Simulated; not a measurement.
**Trial structures of MgTe₂: starts and ends**

All numbers below come from an electronic-structure code, DFT PBE, scalar-relativistic, plane waves, PAW. Settings: cutoff 420 eV, Γ-centred meshes spaced at most about 0.3 Å⁻¹, and about 0.25 Å⁻¹ or finer for metals (2π included), Gaussian smearing. No spin polarisation in the final relaxations.

Each guess was relaxed in cell and atoms at zero pressure, within the symmetry of its start. These are static total energies at zero pressure. Coordination counts Te atoms around Mg (those within 1.25 times the shortest such distance or 1.15 times the sum of covalent radii; a plus sign parts nearer from farther groups).

| guess | made from | start group | V start (Å³/atom) | end group | V end (Å³/atom) | coordination at the end | gap on mesh (eV) | E over the lowest end (meV/atom) |
| --- | --- | --- | --- | --- | --- | --- | --- | --- |
| 1 | random cell | R-3m | 31.1 | R-3m | 28.5 | Mg 2+6 | 0 | 298 |
| 2 | random cell | P-62m | 27.9 | ? | ? | ? | ? | ? |
| 3 | random cell | P4/mbm | 28.5 | P4/mmm | 30.6 | Mg 8 | 0 | 312 |
| 4 | a cell as deposited in COD | Pa-3 | 28.9 | Pa-3 (pyrite) | 29.9 | Mg 6 | 1.12 | 0 |
| 5 | random cell | P4/nmm | 29.3 | I4/mmm | 30.6 | Mg 8 | 0 | 253 |

Guess 2 as it starts:

```cif
data_structure
_symmetry_space_group_name_H-M 'P-62m'
_symmetry_Int_Tables_number 189
_cell_length_a 6.2516
_cell_length_b 6.2516
_cell_length_c 4.9485
_cell_angle_alpha 90.000
_cell_angle_beta 90.000
_cell_angle_gamma 120.000
_cell_volume 167.49
loop_
_atom_site_label
_atom_site_type_symbol
_atom_site_symmetry_multiplicity
_atom_site_Wyckoff_symbol
_atom_site_fract_x
_atom_site_fract_y
_atom_site_fract_z
_atom_site_occupancy
Mg1 Mg 2 d 0.33333 0.66667 0.50000 1
Te1 Te 3 f 0.59834 0.00000 0.00000 1
Te2 Te 1 a 0.00000 0.00000 0.00000 1
```

Q: Predict the end of this guess and its energy over the lowest end.

A: It ends in space group P-62m (No. 189), with a = 7.451 Å, c = 4.059 Å, 32.5 Å³/atom and no gap; its coordination is Mg 6. It lies 264 meV/atom over the lowest end, above guess 5 and below guess 1. Counting Te atoms around Mg, this end and the lowest (guess 4) both have Mg 6. This end holds Te–Te units of three or more atoms (shortest 2.98 Å); the lowest (guess 4) holds Te–Te pairs (shortest 2.79 Å).

```cif
data_structure
_symmetry_space_group_name_H-M 'P-62m'
_symmetry_Int_Tables_number 189
_cell_length_a 7.4505
_cell_length_b 7.4505
_cell_length_c 4.0586
_cell_angle_alpha 90.000
_cell_angle_beta 90.000
_cell_angle_gamma 120.000
_cell_volume 195.11
loop_
_atom_site_label
_atom_site_type_symbol
_atom_site_symmetry_multiplicity
_atom_site_Wyckoff_symbol
_atom_site_fract_x
_atom_site_fract_y
_atom_site_fract_z
_atom_site_occupancy
Mg1 Mg 2 d 0.33333 0.66667 0.50000 1
Te1 Te 3 f 0.59998 0.00000 0.00000 1
Te2 Te 1 a 0.00000 0.00000 0.00000 1
```

The zero of energy is the elements' standard structures at the same level; no fitted shifts are applied.

Q: Is the lowest end bound against the elements?

A: Yes: its formation energy is −0.582 eV/atom. It lies below the elements, which doesn't yet make it stable against other compounds or structures.

For metals, differences of a few meV/atom aren't resolved. These runs have no spin–orbit coupling, which can matter for Te. Kohn–Sham gaps at this level usually fall short of measured ones. The missing spin–orbit coupling can work the other way here. The reference form of Te is held partly by dispersion forces, which this level lacks. Cells relaxed within their symmetry can be saddle points. Some candidate types were left out of the draw beforehand, so a known form may be missing.

Timing: 5 of the runs behind this (PBE cell relaxation; inputs of 3 to 12 atoms) took 61 s to 2.4 min of wall time each (median 83 s), on one thread of Arm Neoverse V2. Launch command: `dft run input.yaml --threads 1 --pin off --max-ram 2560MiB --backend cpu --events-out ev --progress --plain --runs-dir out`. The hosts were shared, so the times are rough. The program was a development build.
